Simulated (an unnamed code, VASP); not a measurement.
**One calculation of Fe, two programs**

```xyz
1
Lattice="-1.3997 1.3997 1.3997 1.3997 -1.3997 1.3997 1.3997 1.3997 -1.3997" Properties=species:S:1:pos:R:3 pbc="T T T"
Fe    0.0000    0.0000    0.0000
```

Alike in both runs: functional BLYP; k mesh 15 × 15 × 15; occupations fermi-dirac, width 0.1 eV; no spin polarisation.

The unnamed code relaxed the structure, and its values are those at the end. VASP's run is a single point on that final structure, the one shown.

```csv
,VASP,unnamed code
version,VASP 6.6.1,unnamed code
potentials or method,"VASP PAW PBE potentials, release 64 (Fe)","plane waves (420 eV) with PAW, scalar-relativistic"
plane-wave cutoff (eV),520,420
valence electrons in the cell,8,16
```

|  | VASP | unnamed code | unnamed code less VASP |
| --- | --- | --- | --- |
| pressure (GPa) | 0.1 | 0.0 | -0.12 |

With one functional, cell and mesh, what is left measures potentials, basis and numerics. The two sets of potentials don't hold the same shells in valence.

Caveats: the PAW data sets were made with another functional, which shifts forces and pressure a little (VASP); the run has no spin polarisation. Spin polarisation is off, so any magnetic state and its effect on volume and gap are missing.
